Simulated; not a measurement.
# Te2Rh: further runs on the relaxed cell

One table from this session's results is given with a row withheld; the runs are named, their logs left out.

The COD entry's cell or inner coordinates are ideal or old and differ from later refinements, so a difference from it is no clean test against experiment.

Computed with an electronic-structure code (DFT PBE+D3(BJ), scalar-relativistic, plane waves, PAW, unless a step's input says otherwise).

1 further run of the same task is left out (set aside as unsound or not needed).

### The starting structure

Symmetry: P-3m1, No. 164, trigonal system. The conventional cell has a = 3.916 Å, b = 3.916 Å, c = 5.266 Å, α = 90.00°, β = 90.00°, γ = 120.00°. Te (site symmetry 3m) has 3 Rh at 2.65 Å as nearest neighbours. Around Rh (site symmetry -3m) lie 6 Te at 2.65 Å.

As a file:

```cif
data_structure
_symmetry_space_group_name_H-M 'P-3m1'
_symmetry_Int_Tables_number 164
_cell_length_a 3.9159
_cell_length_b 3.9159
_cell_length_c 5.2660
_cell_angle_alpha 90.000
_cell_angle_beta 90.000
_cell_angle_gamma 120.000
_cell_volume 69.93
loop_
_atom_site_label
_atom_site_type_symbol
_atom_site_symmetry_multiplicity
_atom_site_Wyckoff_symbol
_atom_site_fract_x
_atom_site_fract_y
_atom_site_fract_z
_atom_site_occupancy
Te1 Te 2 d 0.33333 0.66667 0.26150 1
Rh1 Rh 1 a 0.00000 0.00000 0.00000 1
```

This cell was relaxed beforehand with the same method: volume 23.31 Å³/atom, gap on the mesh none (metal).

Set-up of the first run:

File input.yaml:

```yaml
crystal:
  lattice:
    - [3.9159270702, 0.0, 0.0]
    - [-1.9579635351, 3.3912923222, 0.0]
    - [0.0, 0.0, 5.266004004]
  atoms:
    - { symbol: Te, position: [0.3333333333, 0.6666666667, 0.2614953353] }
    - { symbol: Te, position: [0.6666666667, 0.3333333333, 0.7385046647] }
    - { symbol: Rh, position: [0.0, 0.0, 0.0] }
basis:
  ecutwfc: 420
kpoints:
  mp_grid: { grid: [12, 12, 8] }
  band_path:
    path:
      - [[0.0, 0.0, 0.0], [0.5, 0.0, 0.0], [0.33333333, 0.33333333, 0.0], [0.0, 0.0, 0.0], [0.0, 0.0, 0.5], [0.5, 0.0, 0.5], [0.33333333, 0.33333333, 0.5], [0.0, 0.0, 0.5]]
      - [[0.5, 0.0, 0.5], [0.5, 0.0, 0.0]]
      - [[0.33333333, 0.33333333, 0.5], [0.33333333, 0.33333333, 0.0]]
    npoints: 14
hamiltonian:
  xc: pbe
  dispersion: d3bj
scf:
  occupations: { method: gaussian, width: 0.1 }
  n_extra_bands: 7
output:
  forces: true
  stress: true
  eigenvalues: true
  populations: true
  dos: { projected: true, de: 0.02, nscf_kmesh: { grid: [18, 18, 12] } }
  bader: true
  write_density: true
  write_potential: true
  elf: true
  volumetric_format: npy
```

Command:

```sh
> dft run input.yaml --threads 2 --pin off --max-ram 5120MiB --backend cpu --events-out ev --progress --plain --runs-dir out
```

Among the steps run: Static run: bands, density of states and charges; The cell under PBEsol; The cell under LDA; The cell under PBE.

One table of the session follows, with a row left open; its other results are not shown here.

It belongs to the step «One structure, several functionals». 

| functional | a (Å) | b (Å) | c (Å) | volume (Å³/atom) |
| --- | --- | --- | --- | --- |
| PBE+D3(BJ) | 3.916 | 3.916 | 5.266 | 23.31 |
| PBEsol | 3.914 | 3.914 | 5.289 | 23.39 |
| LDA | 3.887 | 3.887 | 5.246 | 22.88 |
| PBE | ? | ? | ? | ? |

**Question.** Estimate the row for PBE.

**Answer.** a (Å): 3.965; b (Å): 3.965; c (Å): 5.500; volume (Å³/atom): 24.96. In the column «a (Å)» it is the highest.

Wall times with 3 atoms in the input, where recorded: PBEsol cell relaxation, 27 s; LDA cell relaxation, 28 s; PBE cell relaxation, 39 s. They ran on 2 threads (processor not recorded). This isn't a like-for-like benchmark. The program was a development build.
